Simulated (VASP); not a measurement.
Runs of VASP 6.6.1 on Ga11CuP12 (a cell with a defect). The cell holds a defect, 24 atoms: a = 11.562 Å, b = 7.708 Å, c = 7.708 Å, α = 60.00°, β = 60.00°, γ = 60.00°. 

| task | level | spin | U | fixed moment (μB) | cell | k mesh | mesh quality | pressure (GPa) | moment (μB) | largest force (eV/Å) |
| --- | --- | --- | --- | --- | --- | --- | --- | --- | --- | --- |
| single point | PBEsol | collinear, zero start | - | 0 | as given | 2 × 2 × 2 | coarse | -2.0 | 0.00 | 0.05 |
| single point | PBEsol+U | collinear, zero start | Cu d U = 5 eV | 0 | as given | 2 × 3 × 3 | not flagged | -2.0 | 0.00 | (a) |
| relaxation of the atoms | PBEsol+U | collinear, zero start | Cu d U = 5 eV | 0 | atoms relaxed from: atoms moved at random, drawn with an rms of 0.05 Å | 2 × 2 × 2 | coarse | -1.8 | 0.00 | 0.03 |
| single point | PBEsol+U | collinear, zero start | Cu d U = 7 eV | 0 | as given | 2 × 2 × 2 | coarse | -1.9 | 0.00 | 0.03 |
| single point | PBEsol+U | collinear, ferromagnetic start | Cu d U = 5 eV | - | as given | 2 × 2 × 2 | coarse | -1.9 | 0.00 | 0.03 |
| single point | PBEsol+U | collinear, ferromagnetic start | Cu d U = 5 eV | 2 | as given | 2 × 2 × 2 | coarse | -1.7 | 2.00 | 0.19 |

Alike in all rows: potentials or basis VASP PAW PBE potentials, release 64 (Cu, Ga_d, P); cutoff (eV) 350; smearing gaussian 0.03 eV.

Problem. Fill in the values left out.

Solution. (a) 0.15.

Caveats: some runs use coarse meshes; the cutoff is under 1.25 times the usual one of these potentials, so pressure, stress and relaxed cells hold a basis-set (Pulay) error; the PAW data sets were made with another functional, which shifts forces and pressure a little; the total moment is fixed, so each spin has its own Fermi level (some runs); the U is typed as a test and isn't derived for this compound (some runs).

Wall time of the runs with 24 atoms in the input: PBEsol+U single point (4 runs), 15 to 20 min each; PBEsol single point, 21 min; PBEsol+U relaxation, 98 min. They ran on one MPI rank of AMD EPYC 9R45 (Zen 5). Launch command: `mpirun -np 1 vasp_std > vasp.out`. Each time covers all that its run computed. The hosts were shared, so the times are rough.
